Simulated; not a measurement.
# FeSb: the effect of screening

FeSb:

```
Sb Fe
1.0
     4.06000    0.00000    0.00000
    -2.03000    3.51606    0.00000
     0.00000    0.00000    5.13000
Sb Fe
2 2
Cartesian
  2.0300 1.1720 3.8475
  0.0000 2.3440 1.2825
  0.0000 0.0000 2.5650
  0.0000 0.0000 0.0000
```

Alike in all runs:

| Property | Result |
| --- | --- |
| Program | unnamed code |
| Task | single point |
| Functional | HSE06 form with a typed share of exact exchange |
| Potentials or basis | built-in PAW |
| Cutoff | 420 eV (not typed: the program's choice for these potentials) |
| k mesh | 4 × 4 × 3 |
| Occupations | fermi-dirac, width 0.05 eV |
| Spin | collinear spin, ferromagnetic start |
| Starting moments | [0.0, 0.0, 3.0, 3.0] μB |
| Screening (1/Å) | 0.6 |
| Share of exact exchange | 0.25 |

| screening | pressure (GPa) | moment (μB) |
| --- | --- | --- |
| 0.1 | 3.5 | 4.89 |
| 0.15 | 11.7 | 5.96 |
| 0.2 | 11.7 | 5.95 |
| 0.3 | 11.2 | 5.86 |
| 0.4 | 10.4 | 5.71 |
| 0.6 | ? | ? |

Task: What does the run with screening 0.6 give?

Result: Pressure 9.1 GPa; moment 5.46 μB.

Worked out: The pressure follows no smooth curve through the other rows. The moment follows no smooth curve through the other rows.

Caveats: all runs use coarse meshes; the magnetic or orbital state may not be the lowest; only a ferromagnetic start was run, and an antiferromagnetic order may lie lower in energy; the PAW data sets come from PBE, with cores solved anew for the run's functional, which leaves a small shift of forces and pressure; the thresholds are loose for stress.

Timing: 6 timed runs behind this (inputs of 4 atoms) needed 72 s to 2.3 min of wall time each (median 1.7 min), on 2 threads of Intel Xeon at 2.7 GHz. Launch command: `dft run input.yaml --threads 2 --pin off --max-ram 5632MiB --backend cpu --events-out ev --progress --plain --runs-dir out`. The hosts were shared, so the times are rough. The program was a development build.
